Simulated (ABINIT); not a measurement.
Input of an ABINIT 10.8.3 (patched build) run:

Contents of run.abi:

```
# Pseudopotentials
pp_dirpath "./"
pseudos "Hg.GGA_PBE-JTH.xml, Te.GGA_PBE-JTH.xml"

# Structure
acell 3*1.0
rprim
    -5.7553555543     5.7553555543     2.9468578160
     5.7553555543    -5.7553555543     2.9468578160
     5.7553555543     5.7553555543    -2.9468578160
ntypat 2
znucl 80 52
natom 2
typat 1 2
xcart
    -0.0000517753     3.0718591435     0.7932204065
     0.0004812053    -0.0111529982    -0.0097182431 Angstrom
chkprim 0
chksymtnons 0
tolsym 1.0e-6

# Plane-wave basis
ecut 19.0
pawecutdg 38.0
pawxcdev 0

# k points
kptopt 1
ngkpt 10 10 10
nshiftk 1
shiftk 0.0 0.0 0.0

# Exchange and correlation
ixc 11

# Bands and occupations
nband 13
occopt 3
tsmear 0.05 eV

# SCF cycle
nstep 100
tolvrs 1.0e-9

# Output
iomode 3
prtwf 0
prtden 0
prteig 0
prtebands 0
```

Potentials or basis: JTH PAW PBE v2.0.

The run is started by

```bash
$ abinit run.abi > log 2>&1
```

What does it give for the band gap on the k mesh?

None (metal or under the smearing width).

Predict the largest force.

0.051 eV/Å.

What does it give for the pressure?

0.0 GPa.

Stress tensor (GPa, compression positive):
```
-1.60  0.00  0.00
 0.00 -1.49 -0.02
 0.00 -0.02  3.03
```

The run has no spin-orbit coupling, so splittings on Hg, Te are missing.

Timing: the PBE single point behind this (2 atoms in its input) took 9.1 min (wall time) on one thread of Arm Neoverse V2. The host was shared with other jobs, which can slow a run.
